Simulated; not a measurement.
# SiC (Moissanite 3C) (F-43m): notebook, part 2 of 2

Earlier steps stand in the parts before.

## Step 3: Single point, PBEsol0, 9.73 Å³/atom (volume scaled by 0.94)

input.yaml reads:

```yaml
crystal:
  lattice:
    - [0.0, 2.1345181309, 2.1345181309]
    - [2.1345181309, 0.0, 2.1345181309]
    - [2.1345181309, 2.1345181309, 0.0]
  atoms:
    - { symbol: Si, position: [0.0, 0.0, 0.0] }
    - { symbol: C, position: [0.75, 0.75, 0.75] }
hamiltonian:
  xc: { exchange: pbesol, correlation: pbesol, exx: { coeff: 0.25 } }
  pseudopotentials: { kind: paw }
kpoints:
  mp_grid: { grid: [5, 5, 5] }
scf:
  occupations: { method: fermi_dirac, width: 0.05 }
output:
  forces: true
  stress: true
  eigenvalues: true
```

Potentials or basis: built-in PAW.

Command:

```console
$ dft run input.yaml --threads 2 --pin off --max-ram 5632MiB --backend cpu --events-out ev --progress --plain --runs-dir out
```

The program printed:

```text
Warning: output.stress: scf.convergence.dr2_threshold = 1e-7 eV (the SCF's general default) is looser than the 2e-10 eV advised for a printed stress (1e-10 eV for each atom of the cell: 2). What an SCF threshold leaves in a stress goes as its square root, and in the free energy as the threshold itself, and one threshold admits the most on a small cell: of the crystals measured, under no hybrid functional and no lock of the moments, on runs that ended without the residual-converged pass, on stresses that held no estimate of that error, the worst erred by over 100 MPa in a component at 1e-7 eV an atom and by under 5 at 1e-10. Set scf.convergence.dr2_threshold to 2e-10 eV or tighter. The threshold is an SCF's pass mark: one that does not reach it within its budget of iterations ends unconverged, or closes short of it on a stop that the run arms, and scf.convergence.dr2_threshold's page says what that costs each kind of run
Warning: output.stress: scf.exx.energy_threshold = 1e-6 eV is looser than the 2e-8 eV advised for a stress under a hybrid functional (1e-8 eV for each atom of the cell: 2). Every SCF of the exchange loop can meet its threshold on dr2 while the loop round them stops early: no threshold on dr2 bounds what that leaves in the stress. Set scf.exx.energy_threshold to 2e-8 eV or tighter. The threshold is the loop's pass mark: a loop that does not reach it within its budget of cycles ends unconverged, and scf.exx.energy_threshold's page has the law
Warning: RAYON_NUM_THREADS=2 ignored (pool sized by the plan → 2); use --threads N
Engine: dft, aarch64-unknown-linux-gnu
Pseudopotentials: kind: paw
Pseudopotential: Si, paw, valence charge 4, recommended cutoff 420 eV (normal), Si.paw
Pseudopotential: C, paw, valence charge 4, recommended cutoff 420 eV (normal), C.paw
Functional definition: unnamed
  parameter a_1 = 0.25
  exchange = (1 - a_1)*pbe_x(mu = 0.12345679012345678) + a_1*exact_x
  correlation = pbe_c(beta = 0.046)
Crystal: 2 atoms, lattice volume = 19.450 Å³
Basis set: ecut = 420 eV, 339 PW (Γ), exchange–correlation on 48×48×48 points (8 copies of the dense FFT grid, shifted against one another)
Bands: 8, of which v1, the nominal top of the filled ones, is band 4 counted from 1 (3 counted from 0)
Symmetry: 24 space group operations
Space group: F-43m (ITA 216), of the structure as read, at distance tolerance 2.7e-5 Å
k-points: 10 of 125 (time reversal used)
Non-local potential: Si, projectors of the file, l = 0: 2, l = 1: 2, l = 2: 2
Non-local potential: C, projectors of the file, l = 0: 2, l = 1: 2, l = 2: 1
PAW form: soft (Blöchl's): semilocal exchange-correlation on the pseudo side does not see the compensation charge
PAW frozen core: Si, regenerated for the run's functional, and the local potential with it (the file was generated under x = pbe(κ = 0.804, μ = 0.2195149727645171), c = pbe(β = 0.06672455060314922))
PAW frozen core: C, regenerated for the run's functional, and the local potential with it (the file was generated under x = pbe(κ = 0.804, μ = 0.2195149727645171), c = pbe(β = 0.06672455060314922))
PAW one-centre angular grid: Si, 110 points (default); XC on 64 Gauss nodes
PAW one-centre angular grid: C, 110 points (default); XC on 64 Gauss nodes
Initial density: superposition of atomic densities (neutral atoms: chi_scale 0, normalization atom), corrected by the library's trained network
Initial wavefunctions: pseudopotential atomic-orbital guess
Functional: x = pbesol(κ = 0.804, μ = 0.12345679012345678), c = pbesol(β = 0.046), warm-up for x = 0.75 pbesol(κ = 0.804, μ = 0.12345679012345678) + 0.25 exact, c = pbesol(β = 0.046)
SCF iter   1: F=—  HF=-868.606306 eV  |F-HF|=—  |Δ(HF+E_count)|=         —  Δρ=5.87e-3  dr2=7.42e-3  ethr=1.77e-3  ⟨swp⟩=6.0  Hψ=377  notcnv=0
preconditioner: auto → none  [insulator: Δε(μ)=1.591 eV  Ē_g=14.532 eV  σ=0.050 eV  W_gap=1.00  n_scr=0 (ndim 8)  ℏωp=23.8 eV  f_vac=0.000  D(μ)=0.00/eV (n_scr^D=0)]
[... 23 lines left out ...]
SCF 3 converged in 3 iterations: F = -874.883881 eV  dr2 = 1.38e-9
  Residual-converged pass: ⟨swp⟩=3.1  Hψ=151  notcnv=0  max |occ|·‖R‖ = 2.4e-6 eV (tolerance 2.4e-6 eV)  dr2=1.29e-9  dr2_onsite=3.11e-10  max |Δocc| = 1.6e-23
hybrid outer 2: dexx = +1.380e-7 eV, tail = 4.70e-9 eV, Δε = 2.44e-3 eV (about 8.55e-5 eV left of the loop's levels)
hybrid SCF converged: 2 outer / 8 inner (+3 warm-up), last move |dexx| = 1.38e-7 eV, tail = 4.70e-9 eV
Stability not checked: this state was not tested for a lower state beside it, because the functional holds exact exchange (a hybrid, or Hartree-Fock), whose exchange loop this test does not read (fock_operator; see scf.lower_state_search)
Free energy (F): -874.883882 eV
Frozen-core exchange: fock
Harris-Foulkes:  -874.883882 eV  (|F-HF|=1.12e-10)
Internal energy: -874.883882 eV  (E = F + TS)
E sigma→0 (E₀):  -874.883882 eV
Fermi energy:    10.904856 eV
--- Per-component energies (eV) ---
  E_band       = 20.320941
  E_kinetic    = 139.173366
  E_local      = -99.791244  (includes V_loc(G=0)·N_el)
  E_nonlocal   = 51.735702
  E_hartree    = 31.397576
  E_xc         = -82.324364
  E_vxc        = -86.166087  (∫ρ·V_xc dr)
  E_exx        = -18.778082  (= α·E_x^exact, valence–valence)
  E_paw        = -605.540852  (= ΣΔE_a)
  E_vpaw       = -9.869919  (= ΣTr[D̂ρ^β])
  E_aug_tail   = 0.000015  (compensation charges beyond the density's cutoff)
  E_ewald      = -290.718475
  E_core_change = -0.037525  (= ΣΔE_core)
  E_smearing   = -0.000000  (= −TS)
  E_closure    = 0.000002  (closes the sum)
  Σ components = -874.883882   (vs F -874.883882, Δ=0.00e0)
--- Forces (eV/Å), atoms counted from 1 ---
  atom   1  Si    -0.00000000     0.00000000     0.00000000
  atom   2  C      0.00000000    -0.00000000    -0.00000000
  max |Σ_I F_I| component: 1.11e-16 eV/Å
--- Stress (GPa, compression-positive) ---
       11.840801      -0.000000      -0.000000
       -0.000000      11.840801       0.000000
       -0.000000       0.000000      11.840801
  P = ⅓ Tr σ = 11.8408 GPa (118.408 kbar)
--- Band table (eV; the first three rows and the last of 10) ---
  k-point 0: bands = ["-8.3247", "9.2274", "9.2274", "9.2274", "18.2524", "19.0023", "19.0023", "19.0023"]
  k-point 1: bands = ["-7.4411", "5.7063", "8.7393", "8.7393", "17.9670", "19.6534", "19.6534", "20.8368"]
  k-point 2: bands = ["-5.0552", "0.6490", "8.1371", "8.1371", "17.2704", "18.8867", "18.8867", "21.8738"]
  k-point 9: bands = ["-3.1775", "1.6487", "3.6613", "5.2670", "16.0518", "19.8978", "20.7376", "24.5156"]
```

Wall time 3.6 s (2 threads of Arm Neoverse V1, shared host); peak memory 0.44 GiB.

Results:

```yaml
Free_energy: -874.8839 eV
Pressure: 11.8 GPa
Band_gap_on_the_k_mesh: 3.39 eV, indirect (least direct gap 6.80 eV)
```

Caveat: the k mesh is coarse (spacing up to 0.51 Å⁻¹), so the values aren't converged, least of all with exact exchange; odd divisions of the mesh miss points on the zone boundary, where band edges often lie, so the gap on the mesh can be too wide; the PAW data sets come from PBE, with cores solved anew for the run's functional, which leaves a small shift of forces and pressure; the thresholds are loose for stress.

## Step 4: Single point, PBEsol0, 9.93 Å³/atom (volume scaled by 0.96)

input.yaml, as its differences from that of step 3:

```diff
@@ -2,5 +2,5 @@
   lattice:
-    - [0.0, 2.1345181309, 2.1345181309]
-    - [2.1345181309, 0.0, 2.1345181309]
-    - [2.1345181309, 2.1345181309, 0.0]
+    - [0.0, 2.149550444, 2.149550444]
+    - [2.149550444, 0.0, 2.149550444]
+    - [2.149550444, 2.149550444, 0.0]
   atoms:
@@ -19 +19,5 @@
   eigenvalues: true
+  write_density: true
+  write_potential: true
+  elf: true
+  volumetric_format: npy
```

Command:

```console
$ dft run input.yaml --threads 2 --pin off --max-ram 5632MiB --backend cpu --events-out ev --progress --plain --runs-dir out
```

Wall time 3.6 s (2 threads of Arm Neoverse V1, shared host); peak memory 0.44 GiB.

The run converged. Its results:

```yaml
Free_energy: -874.9069 eV
Pressure: 6.1 GPa
Band_gap_on_the_k_mesh: 3.39 eV, indirect (least direct gap 6.76 eV)
```

Caveat: the k mesh is coarse (spacing up to 0.51 Å⁻¹), so the values aren't converged, least of all with exact exchange; odd divisions of the mesh miss points on the zone boundary, where band edges often lie, so the gap on the mesh can be too wide; the PAW data sets come from PBE, with cores solved anew for the run's functional, which leaves a small shift of forces and pressure; the thresholds are loose for stress.

## Step 5: Single point, PBEsol0, 10.14 Å³/atom (volume scaled by 0.98)

input.yaml, as its differences from that of step 4:

```diff
@@ -2,5 +2,5 @@
   lattice:
-    - [0.0, 2.149550444, 2.149550444]
-    - [2.149550444, 0.0, 2.149550444]
-    - [2.149550444, 2.149550444, 0.0]
+    - [0.0, 2.1643753983, 2.1643753983]
+    - [2.1643753983, 0.0, 2.1643753983]
+    - [2.1643753983, 2.1643753983, 0.0]
   atoms:
@@ -19,5 +19 @@
   eigenvalues: true
-  write_density: true
-  write_potential: true
-  elf: true
-  volumetric_format: npy
```

Command:

```console
$ dft run input.yaml --threads 2 --pin off --max-ram 5632MiB --backend cpu --events-out ev --progress --plain --runs-dir out
```

Run time: 3.7 s. Hardware: 2 threads of Arm Neoverse V1, shared host; peak memory 0.44 GiB.

The run converged. Its results:

* Free energy: -874.9160 eV
* Pressure: 0.9 GPa
* Band gap on the k mesh: 3.39 eV, indirect (least direct gap 6.72 eV)

Caveat: the k mesh is coarse (spacing up to 0.50 Å⁻¹), so the values aren't converged, least of all with exact exchange; odd divisions of the mesh miss points on the zone boundary, where band edges often lie, so the gap on the mesh can be too wide; the PAW data sets come from PBE, with cores solved anew for the run's functional, which leaves a small shift of forces and pressure; the thresholds are loose for stress.

## Step 6: Single point, PBEsol0, 10.35 Å³/atom

input.yaml, as its differences from that of step 5:

```diff
@@ -2,5 +2,5 @@
   lattice:
-    - [0.0, 2.1643753983, 2.1643753983]
-    - [2.1643753983, 0.0, 2.1643753983]
-    - [2.1643753983, 2.1643753983, 0.0]
+    - [0.0, 2.179, 2.179]
+    - [2.179, 0.0, 2.179]
+    - [2.179, 2.179, 0.0]
   atoms:
```

Potentials or basis: built-in PAW.

Command:

```console
$ dft run input.yaml --threads 2 --pin off --max-ram 5632MiB --backend cpu --events-out ev --progress --plain --runs-dir out
```

It took 3.8 s on 2 threads of Arm Neoverse V1, shared host; peak memory 0.44 GiB.

The run converged. Its results:

```yaml
Free_energy: -874.9121 eV
Pressure: -3.8 GPa
Band_gap_on_the_k_mesh: 3.39 eV, indirect (least direct gap 6.68 eV)
```

Caveat: the k mesh is coarse (spacing up to 0.50 Å⁻¹), so the values aren't converged, least of all with exact exchange; odd divisions of the mesh miss points on the zone boundary, where band edges often lie, so the gap on the mesh can be too wide; the PAW data sets come from PBE, with cores solved anew for the run's functional, which leaves a small shift of forces and pressure; the thresholds are loose for stress.

## Step 7: Single point, PBEsol0, 10.55 Å³/atom (volume scaled by 1.02)

input.yaml, as its differences from that of step 6:

```diff
@@ -2,5 +2,5 @@
   lattice:
-    - [0.0, 2.179, 2.179]
-    - [2.179, 0.0, 2.179]
-    - [2.179, 2.179, 0.0]
+    - [0.0, 2.1934308841, 2.1934308841]
+    - [2.1934308841, 0.0, 2.1934308841]
+    - [2.1934308841, 2.1934308841, 0.0]
   atoms:
@@ -19 +19,5 @@
   eigenvalues: true
+  write_density: true
+  write_potential: true
+  elf: true
+  volumetric_format: npy
```

Command:

```console
$ dft run input.yaml --threads 2 --pin off --max-ram 5632MiB --backend cpu --events-out ev --progress --plain --runs-dir out
```

Wall time 4.2 s (2 threads of Arm Neoverse V1, shared host); peak memory 0.46 GiB.

Results (log left out):

```yaml
Free_energy: -874.8966 eV
Pressure: -8.1 GPa
Band_gap_on_the_k_mesh: 3.39 eV, indirect (least direct gap 6.64 eV)
```

Caveat: the k mesh is coarse (spacing up to 0.50 Å⁻¹), so the values aren't converged, least of all with exact exchange; odd divisions of the mesh miss points on the zone boundary, where band edges often lie, so the gap on the mesh can be too wide; the PAW data sets come from PBE, with cores solved anew for the run's functional, which leaves a small shift of forces and pressure; the thresholds are loose for stress.

## Step 8: Single point, PBEsol0, 10.76 Å³/atom (volume scaled by 1.04)

input.yaml, as its differences from that of step 7:

```diff
@@ -2,5 +2,5 @@
   lattice:
-    - [0.0, 2.1934308841, 2.1934308841]
-    - [2.1934308841, 0.0, 2.1934308841]
-    - [2.1934308841, 2.1934308841, 0.0]
+    - [0.0, 2.2076743409, 2.2076743409]
+    - [2.2076743409, 0.0, 2.2076743409]
+    - [2.2076743409, 2.2076743409, 0.0]
   atoms:
@@ -19,5 +19 @@
   eigenvalues: true
-  write_density: true
-  write_potential: true
-  elf: true
-  volumetric_format: npy
```

Command:

```console
$ dft run input.yaml --threads 2 --pin off --max-ram 5632MiB --backend cpu --events-out ev --progress --plain --runs-dir out
```

Run time: 4.8 s. Hardware: 2 threads of Arm Neoverse V1, shared host; peak memory 0.46 GiB.

It converged, with:

* Free energy: -874.8705 eV
* Pressure: -12.0 GPa
* Band gap on the k mesh: 3.38 eV, indirect (least direct gap 6.60 eV)

Caveat: the k mesh is coarse (spacing up to 0.49 Å⁻¹), so the values aren't converged, least of all with exact exchange; odd divisions of the mesh miss points on the zone boundary, where band edges often lie, so the gap on the mesh can be too wide; the PAW data sets come from PBE, with cores solved anew for the run's functional, which leaves a small shift of forces and pressure; the thresholds are loose for stress.

## Step 9: Single point, PBEsol0, 10.97 Å³/atom (volume scaled by 1.06)

input.yaml, as its differences from that of step 8:

```diff
@@ -2,5 +2,5 @@
   lattice:
-    - [0.0, 2.2076743409, 2.2076743409]
-    - [2.2076743409, 0.0, 2.2076743409]
-    - [2.2076743409, 2.2076743409, 0.0]
+    - [0.0, 2.2217363401, 2.2217363401]
+    - [2.2217363401, 0.0, 2.2217363401]
+    - [2.2217363401, 2.2217363401, 0.0]
   atoms:
@@ -19 +19,5 @@
   eigenvalues: true
+  write_density: true
+  write_potential: true
+  elf: true
+  volumetric_format: npy
```

Potentials or basis: built-in PAW.

Command:

```console
$ dft run input.yaml --threads 2 --pin off --max-ram 5632MiB --backend cpu --events-out ev --progress --plain --runs-dir out
```

It took 4.7 s on 2 threads of Arm Neoverse V1, shared host; peak memory 0.49 GiB.

It converged, with:

```
Free energy            : -874.8351 eV
Pressure               : -15.5 GPa
Band gap on the k mesh : 3.38 eV, indirect (least direct gap 6.56 eV)
```

Caveat: the k mesh is coarse (spacing up to 0.49 Å⁻¹), so the values aren't converged, least of all with exact exchange; odd divisions of the mesh miss points on the zone boundary, where band edges often lie, so the gap on the mesh can be too wide; the PAW data sets come from PBE, with cores solved anew for the run's functional, which leaves a small shift of forces and pressure; the thresholds are loose for stress.

## Step 10: Equation of state, PBEsol0

No new run: the results of the series are fitted here.

Results:

```
Equilibrium volume                      : 10.18 Å³/atom
Bulk modulus                            : 240 GPa
Pressure derivative of the bulk modulus : 3.9 (rough: it moves with the points fitted)
```

Energy against volume, from the lowest point:
```
volume (Å³/atom)  energy (meV/atom)
           9.725              16.08
           9.932               4.57
          10.139               0.00
          10.346               1.97
          10.553               9.70
          10.760              22.76
          10.967              40.48
```

Caveat: the k mesh is coarse (spacing up to 0.50 Å⁻¹), so the values aren't converged, least of all with exact exchange; the PAW data sets were made with another functional, which shifts forces and pressure a little.

## Step 11: How close it comes

Step 2. Against the measured gap of SiC, 2.4 eV (indirect; quoted in “Insight into the structural, elastic and electronic properties of a new orthorhombic 6O-SiC polytype”, 2020, pmc:7200658), the calculated 2.88 eV is off by +0.48 eV. The value is that of PBEsol0, without temperature or zero-point motion.
